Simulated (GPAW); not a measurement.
Input of a GPAW 26.7.0 run:

File run.py:

```python
from ase.dft.bandgap import bandgap
from ase.io import read, write
from ase.units import GPa
from gpaw import GPAW, PW, setup_paths

setup_paths.insert(0, '.')

atoms = read('CsCdF3.cif')

calc = GPAW(mode=PW(800),
            xc='PBE',
            kpts={'size': (5, 5, 5), 'gamma': True},
            occupations={'name': 'fermi-dirac', 'width': 0.05},
            nbands=36,
            convergence={'density': 1e-05, 'energy': 1e-05},
            maxiter=150,
            txt='gpaw.txt')
atoms.calc = calc
energy = atoms.get_potential_energy()
forces = atoms.get_forces()
stress = atoms.get_stress()
calc.write('gs.gpw')
write('result.traj', atoms)
print(f'Energy: {energy:.6f} eV')
print('Forces (eV/A):')
print(forces.round(4))
print('Stress (GPa):', (stress / GPa).round(3))
print('Fermi level:', round(calc.get_fermi_level(), 4), 'eV')
print(f'Gap: {bandgap(calc)[0]:.4f} eV, direct: {bandgap(calc, direct=True)[0]:.4f} eV')

path = atoms.cell.bandpath('GXMGRX,MR', npoints=80, eps=1e-4)
bs_calc = calc.fixed_density(kpts=path, symmetry='off', nbands=56,
                             convergence={'bands': 'CBM+6.0', 'eigenstates': 1e-6}, txt='bands.txt')
bs = bs_calc.band_structure()
bs.write('bs.json')
print(f'Gap on the path: {bandgap(bs_calc)[0]:.4f} eV')
```

Contents of CsCdF3.cif:

```cif
data_CsCdF3
_cell_length_a 4.48681068
_cell_length_b 4.48681068
_cell_length_c 4.48681068
_cell_angle_alpha 90.00000000
_cell_angle_beta 90.00000000
_cell_angle_gamma 90.00000000
_space_group_name_H-M_alt 'P1'
_space_group_name_Hall 'P 1'
_space_group_IT_number 1
loop_
_space_group_symop_operation_xyz
'x,y,z'
loop_
_atom_site_label
_atom_site_type_symbol
_atom_site_symmetry_multiplicity
_atom_site_Wyckoff_symbol
_atom_site_fract_x
_atom_site_fract_y
_atom_site_fract_z
_atom_site_occupancy
Cs1 Cs 1 a 0.0000000000 0.0000000000 0.0000000000 1
Cd1 Cd 1 a 0.5000000000 0.5000000000 0.5000000000 1
F1 F 1 a 0.5000000000 0.5000000000 0.0000000000 1
F2 F 1 a 0.5000000000 0.0000000000 0.5000000000 1
F3 F 1 a 0.0000000000 0.5000000000 0.5000000000 1
```

Potentials or basis: PAW data sets generated in the run's folder for this functional, pw.

The run is started by

```console
$ gpaw-setup -f PBE Cd Cs F
$ OMP_NUM_THREADS=1 python run.py
```

Problem. Predict the band gap on the k mesh.

Solution. 3.52 eV, indirect (least direct gap 4.47 eV).

Problem. Predict the band gap along the path.

Solution. 3.31 eV, indirect (least direct gap 4.47 eV).

Problem. Predict the pressure.

Solution. 1.5 GPa.

Levels at the corners of the path, in eV from the valence-band top:
```
point  band 19  band 20  band 21  band 22  band 23  band 24
    Γ    -1.16    -1.16    -1.16     3.31     7.52     7.52
    X    -1.51    -1.18    -1.18     5.73     7.53     8.35
    M    -1.30    -1.11     0.00     6.47     9.01     9.67
    Γ    -1.16    -1.16    -1.16     3.31     7.52     7.52
    R    -1.06     0.00     0.00     7.18     7.18     7.18
    X    -1.51    -1.18    -1.18     5.73     7.53     8.35
    M    -1.30    -1.11     0.00     6.47     9.01     9.67
    R    -1.06     0.00     0.00     7.18     7.18     7.18
```

Caveat: spin-orbit coupling is left out, which moves the levels of the heavy elements; the mesh misses the band edges, which the band path finds closer together.

Time and hardware: the PBE band structure behind this (5 atoms in its input) needed 3.2 min of wall time on one thread of Arm Neoverse V2. The host was shared, so the time is rough.
